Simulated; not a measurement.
Crystal: MnO.

```xyz
2
Lattice="0.0000 2.2220 2.2220 2.2220 0.0000 2.2220 2.2220 2.2220 0.0000" Properties=species:S:1:pos:R:3 pbc="T T T"
Mn    0.0000    0.0000    0.0000
O     2.2220    2.2220    2.2220
```

Base run:

| Property | Result |
| --- | --- |
| Program | unnamed code |
| Functional | PBE |
| Potentials or basis | built-in PAW |
| Cutoff | 420 eV (not typed: the program's choice for these potentials) |
| k mesh | 10 × 10 × 10 |
| Occupations | fermi-dirac, width 0.05 eV |
| Spin | no spin polarisation |

Its results: band gap on the k mesh none (metal or under the smearing width); pressure -33.8 GPa.

Question: The run is repeated on the same cell with these changes: spin from no spin polarisation to collinear spin, ferromagnetic start. What comes out?

Answer: Band gap on the k mesh none (metal or under the smearing width); pressure 0.4 GPa; net moment 4.79 μB per cell; site moments Mn +4.06; O +0.24 μB.

Caveats: semilocal functionals often make such compounds metallic where correlation or magnetic order opens a gap, which also shifts bond lengths; the pressure on the cell as given is tens of GPa (some runs); an odd number of electrons without spin polarisation forces a metal (some runs); a magnetic or distorted state may lie lower (some runs); a cell with one magnetic atom can't hold antiferromagnetic order, which such compounds often take (some runs).

Cost: of two timed runs behind this (PBE single point; inputs of 2 atoms), the shorter took 0.75 s of wall time and the longer 2.3 s, on 2 threads of Arm Neoverse V1. Launch command: `dft run input.yaml --threads 2 --pin off --max-ram 5632MiB --backend cpu --events-out ev --progress --plain --runs-dir out`. The hosts were shared with other jobs. The program was a development build.
